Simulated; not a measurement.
# Settings compared: In

Run with:

```bash
dft run input.yaml --threads 1 --pin off --max-ram 2560MiB --backend cpu --events-out ev --progress --plain --runs-dir out
```

The input file (plane waves):

```yaml
crystal:
  lattice:
    - [-1.59349215, 1.59349215, 2.44451113]
    - [1.59349215, -1.59349215, 2.44451113]
    - [1.59349215, 1.59349215, -2.44451113]
  atoms:
    - { symbol: In, position: [0.0, 0.0, 0.0] }
  symmetry: { tolerance: 0.0003 }
kpoints:
  mp_grid: { grid: [8, 8, 8], shift: [0, 0, 0] }
magnetization:
  spin_polarized: false
scf:
  occupations: { method: fermi_dirac, width: 0.0438 }
hamiltonian:
  pseudopotentials: { kind: paw }
  xc: r2scan
basis:
  ecutwfc: 500
output:
  forces: true
  stress: true
  eigenvalues: true
```

Origin of the cell: a database entry, scaled a little.

Output of this run (shortened):

```
Pseudopotentials: kind: paw
Pseudopotential: In, paw, valence charge 13, recommended cutoff 500 eV (meta_gga), In.paw
Functional definition: r2SCAN
  exchange = r2scan_x(k0 = k0, k1 = k1, a1 = a1)
  correlation = r2scan_c
Crystal: 1 atoms, lattice volume = 24.829 Å³
Basis set: ecut = 500 eV, 617 PW (Γ), exchange–correlation on 100×100×100 points (64 copies of the dense FFT grid, shifted against one another)
Bands: 11, of which v1, the nominal top of the filled ones, is band 7 counted from 1 (6 counted from 0)
Symmetry: 16 space group operations
Space group: I4/mmm (ITA 139), of the structure as read, at distance tolerance 8.8e-4 Å
k-points: 59 of 512
[… 3 lines left out …]
Initial density: superposition of atomic densities (neutral atoms: chi_scale 0, normalization atom), corrected by the library's trained network
Functional: x = r2scan, c = r2scan; τ floored in thin density (d = 2e-4 eV/Å³)
SCF iter   1: F=—  HF=-5611.802615 eV  Δρ=8.14e-3  dr2=8.62e-3  dr2_τ=1.66e-3
SCF iter   2: F=—  HF=-5611.807361 eV  Δρ=1.94e-3  dr2=4.29e-4  dr2_τ=6.10e-5  defer=24
SCF iter   3: F=—  HF=-5611.807703 eV  Δρ=8.28e-4  dr2=8.10e-5  dr2_τ=2.97e-6  defer=24
SCF iter   4: F=—  HF=-5611.807774 eV  Δρ=3.20e-5  dr2=2.16e-7  dr2_τ=5.24e-9  defer=24
SCF iter   5: F=-5611.807775 eV  HF=-5611.807775 eV  Δρ=6.82e-6  dr2=1.26e-8  dr2_τ=2.00e-10  defer=24
SCF iter   6: F=-5611.807775 eV  HF=-5611.807775 eV  Δρ=8.98e-7  dr2=1.35e-10  dr2_τ=2.19e-11
SCF 1 converged in 6 iterations: F = -5611.807775 eV  dr2 = 1.35e-10
SCF converged after 6 iterations
Free energy (F): -5611.807775 eV
Harris-Foulkes:  -5611.807775 eV  (|F-HF|=7.73e-11)
Internal energy: -5611.806032 eV  (E = F + TS)
E sigma→0 (E₀):  -5611.806903 eV
Entropy (-TS):   -0.001743 eV (-1.743 meV/atom)
Fermi energy:    10.954869 eV
--- Per-component energies (eV) ---
  E_band       = -21.962572
  E_kinetic    = 241.964084
  E_local      = -1045.105876  (includes V_loc(G=0)·N_el)
  E_nonlocal   = 366.626998
  E_hartree    = 411.685368
  E_xc         = -201.820908
  E_vxc        = -108.063033  (∫ρ·V_xc dr)
  E_paw        = -4181.651791  (= ΣΔE_a)
  E_vpaw       = -308.408761  (= ΣTr[D̂ρ^β])
  E_aug_tail   = 0.000008  (compensation charges beyond the density's cutoff)
  E_vtau       = 7.652899  (kinetic-family band-sum trace: ∫τ·v_τ [+ j·A + Jᵃ·Aᵃ] dr)
  E_ewald      = -1204.469460
  E_core_change = 0.965546  (= ΣΔE_core)
  E_smearing   = -0.001743  (= −TS)
  Σ components = -5611.807775   (vs F -5611.807775, Δ=0.00e0)
--- Forces (eV/Å), atoms counted from 1 ---
  atom   1  In    -0.000000     0.000000     0.000000
  max |Σ_I F_I| component: 0.0 eV/Å
--- Stress (GPa, compression-positive) ---
        1.019888      -0.000000       0.000000
       -0.000000       1.019888      -0.000000
        0.000000      -0.000000       5.756194
  P = ⅓ Tr σ = 2.5987 GPa (25.987 kbar)
```

The same input was run again with these changes:

1. `crystal.symmetry` { tolerance: 0.0003 } → { detect: false }
2. `kpoints.mp_grid.grid` [8, 8, 8] → [12, 12, 12]; `scf.convergence.dr2_threshold` default → 1.0e-11; `scf.initial_density.chi_scale` default → 0.3
3. `scf.n_extra_bands` default → 1
4. `scf.occupations` misspelt as Occupations; `scf.max_iter` default → 80

| run | end | SCF iterations | P (GPa) | max force component (eV/Å) | gap on mesh (eV) | moment (μB) | ΔE(σ→0) (meV/atom) |
| --- | --- | --- | --- | --- | --- | --- | --- |
| base | converged | 6 | 2.60 | 0.000 | none | – | 0 |
| 1 | converged | 6 | 2.60 | 0.000 | none | – | 0.00 |
| 2 | converged | 8 | 2.94 | 0.000 | none | – | 1.61 |
| 3 | converged | 6 | 2.60 | 0.000 | – | – | 0.00 |
| 4 | input refused | 0 | – | – | – | – | – |

Energies are compared only where functional, datasets, charge and starting cell are the same.

Caveats of the base run: no moments, though an odd count or open d shells may carry them; the k mesh is coarse if the cell is a metal.

The base run took 1.9 s on 1 thread of Intel(R) Xeon(R) Platinum 8488C (Sapphire Rapids), on a shared host, peak memory 0.41 GiB, from the program's own first density.
